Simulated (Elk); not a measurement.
# RbAu: Fourier components of the all-electron density

```
Rb Au
1.0
     4.10459    0.00000    0.00000
     0.00000    4.10459    0.00000
     0.00000    0.00000    4.10459
Rb Au
1 1
Direct
  0.50000 0.50000 0.50000
  0.00000 0.00000 0.00000
```

Atoms are numbered in the order listed.

The cell is the one relaxed in the Materials Project (mp-30373), not relaxed further here; entries there can be hypothetical.

No spin–orbit coupling, which matters for the heavy atoms here.

All numbers below come from Elk 11.2.3 with local patches, DFT, PBE, all-electron APW+lo, Dirac cores, scalar-relativistic bands.

The runs use a Γ-centred 7×7×7 k mesh, Fermi–Dirac smearing of 0.0136 eV, R·Kmax = 8 on the mean sphere radius, lmax = 10, no spin polarisation; local orbitals for empty d or f shells were added to the species files; no run of a second program bears this one out, and levels, gaps and moments can depend on Elk's basis and start.

|F| is in electrons for the cell listed above (2 atoms), for atoms at rest (no thermal factor, no anomalous dispersion); h k l refer to that cell's reciprocal vectors, one member of each set of equal d and |F|.

```tsv
h k l	count	d (Å)	sin θ/λ (1/Å)	F modulus (e)
0 1 0	6	4.1046	0.122	40.66
0 1 -1	12	2.9024	0.172	?
1 -1 -1	8	2.3698	0.211	37.28
2 0 0	6	2.0523	0.244	90.96
1 0 2	24	1.8356	0.272	35.09
2 -1 -1	24	1.6757	0.298	84.62
2 -2 0	12	1.4512	0.345	79.76
2 1 -2	24	1.3682	0.365	31.83
3 0 0	6	1.3682	0.365	31.82
3 0 1	24	1.2980	0.385	75.83
3 1 -1	24	1.2376	0.404	30.53
2 2 2	8	1.1849	0.422	72.56
0 2 3	24	1.1384	0.439	?
2 -3 -1	48	1.0970	0.456	69.75
0 0 4	6	1.0261	0.487	67.27
0 4 -1	24	0.9955	0.502	27.52
3 2 2	24	0.9955	0.502	27.52
3 3 0	36	0.9675	0.517	65.06
3 1 -3	24	0.9417	0.531	26.74
4 2 0	24	0.9178	0.545	63.06
4 -1 -2	48	0.8957	0.558	26.05
2 3 -3	24	0.8751	0.571	61.23
2 -2 4	24	0.8378	0.597	59.54
4 3 0	30	0.8209	0.609	24.86
4 3 -1	72	0.8050	0.621	57.98
3 -3 3	32	0.7899	0.633	24.34
2 -4 3	72	0.7622	0.656	?
2 -5 -1	48	0.7494	0.667	55.15
0 4 4	12	0.7256	0.689	53.86
4 -1 -4	48	0.7145	0.700	23.02
```

Fill in the row 0 2 3.

|F| = 29.39 e.

Fill in the row 0 1 -1.

|F| = 100.10 e.

Fill in the row 2 -4 3.

|F| = 23.87 e.

What is F(000)?

The number of electrons in the cell, 116.

The Elk run behind this (2 atoms in its input) needed 1.7 min on one thread of Arm Neoverse N1. The command was `OMP_NUM_THREADS=1 elk`. The host was shared with other jobs, which can slow a run.
